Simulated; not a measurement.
Geometry optimisation: input, command and trajectory.

```yaml
crystal:
  lattice:
    - [4.0307296489, 0.0, 0.0]
    - [0.0, 4.0307296489, 0.0]
    - [0.0, 0.0, 3.746493451]
  atoms:
    - { symbol: Ti, position: [0.0, 0.0, 0.0] }
    - { symbol: O, position: [0.0, 0.0, 0.5] }
    - { symbol: F, position: [0.5, 0.0, 0.0] }
    - { symbol: F, position: [0.0, 0.5, 0.0] }
basis:
  ecutwfc: 420
kpoints:
  mp_grid: { grid: [8, 8, 8] }
hamiltonian:
  xc: pbe
scf:
  occupations: { method: gaussian, width: 0.02 }
output:
  forces: true
  stress: true
  eigenvalues: true
relax:
  adjacent_minimum: "off"
  f_tol: 0.01
  max_steps: 30
  cell: { stress_tol: 0.1, fix: [volume] }
```

```bash
dft run input.yaml --threads 1 --pin off --max-ram 2560MiB --backend cpu --events-out ev --progress --plain --runs-dir out
```

These are results of DFT PBE, scalar-relativistic, plane waves, PAW, not measurements.

The volume is held at 1.06 times that of the relaxed cell.

Of 4 frames 3 are shown, positions in Å and forces in eV/Å; the SCF threshold varies from step to step. Steps run on the plane waves of an earlier cell, with a Pulay correction in the pressure. The basis is chosen afresh for the last frame, the zero of the energies, and at times for earlier ones too; energy and pressure step there, also at an unchanged geometry.

```xyz
4
Lattice="4.0307 0.0000 0.0000 0.0000 4.0307 0.0000 0.0000 0.0000 3.7465" Properties=species:S:1:pos:R:3:forces:R:3 pbc="T T T" step=1 free_energy_over_end_meV_per_atom=0.37 pressure_GPa=-6.63
Ti    0.0000    0.0000    0.0000    0.0000    0.0000    0.0000
O     0.0000    0.0000    1.8732    0.0000    0.0000    0.0000
F     2.0154    0.0000    0.0000    0.0000    0.0000    0.0000
F     0.0000    2.0154    0.0000    0.0000    0.0000    0.0000
4
Lattice="4.0352 0.0000 0.0000 0.0000 4.0352 0.0000 0.0000 0.0000 3.7382" Properties=species:S:1:pos:R:3:forces:R:3 pbc="T T T" step=2 free_energy_over_end_meV_per_atom=0.06 pressure_GPa=-6.48
Ti    0.0000    0.0000    0.0000    0.0000    0.0000    0.0000
O     0.0000    0.0000    1.8691    0.0000    0.0000    0.0000
F     2.0176    0.0000    0.0000    0.0000    0.0000    0.0000
F     0.0000    2.0176    0.0000    0.0000    0.0000    0.0000
4
Lattice="4.0387 0.0000 0.0000 0.0000 4.0387 0.0000 0.0000 0.0000 3.7317" Properties=species:S:1:pos:R:3:forces:R:3 pbc="T T T" step=4 free_energy_over_end_meV_per_atom=0.00 pressure_GPa=-6.36
Ti    0.0000    0.0000    0.0000    0.0000    0.0000    0.0000
O     0.0000    0.0000    1.8659    0.0000    0.0000    0.0000
F     2.0193    0.0000    0.0000    0.0000    0.0000    0.0000
F     0.0000    2.0193    0.0000    0.0000    0.0000    0.0000
```

It took 13 s on 1 thread of Intel(R) Xeon(R) 6975P-C (Granite Rapids), with other jobs on the host, peak memory 0.44 GiB.